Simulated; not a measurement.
# Migration of Te in ZnS

Method: DFT PBE, scalar-relativistic, plane waves, PAW. Settings: 420 eV cutoff, 2×2×2 k-mesh, Gaussian smearing of 0.02 eV, no spin polarisation.

Host crystal, relaxed:

```cif
data_structure
_symmetry_space_group_name_H-M 'P 1'
_symmetry_Int_Tables_number 1
_cell_length_a 3.8483
_cell_length_b 3.8483
_cell_length_c 3.8483
_cell_angle_alpha 60.000
_cell_angle_beta 60.000
_cell_angle_gamma 60.000
_cell_volume 40.30
loop_
_atom_site_label
_atom_site_type_symbol
_atom_site_fract_x
_atom_site_fract_y
_atom_site_fract_z
_atom_site_occupancy
Zn1 Zn 0.00000 0.00000 0.00000 1
S1 S 0.25000 0.25000 0.25000 1
```

In a supercell of 16 host sites, Te trades places with a neighbouring S vacancy, moving 3.85 Å between the relaxed ends. Climbing-image nudged elastic band at fixed cell with images 0 (start) to 6 (end), the path measured over all atoms, converged to 0.05 eV/Å; the order of the saddle wasn't checked, and the small cell leaves errors of about a tenth of an eV.

Supercell rows in host cell vectors: 0 -2 2; 0 0 2; -2 0 2. Te was set at (0.250, 0.250, 0.250) of the host cell.

At the relaxed start Te has 2 Zn at 2.54 Å, 2 Zn at 2.76 Å.

Spin-orbit coupling is left out, which matters for the bands and energies of heavy elements.

(1) How high is the barrier, and where does the atom pass?

Answers

(1) 1.40 eV at image 3, where Te has 1 Zn at 2.52 Å, 1 Zn at 2.71 Å, 1 Zn at 2.72 Å, 1 Zn at 2.80 Å, 1 Zn at 2.85 Å.

Cost: 1 run of about 22 core-minutes, on Intel Xeon Platinum 8488C (Sapphire Rapids) (shared hosts).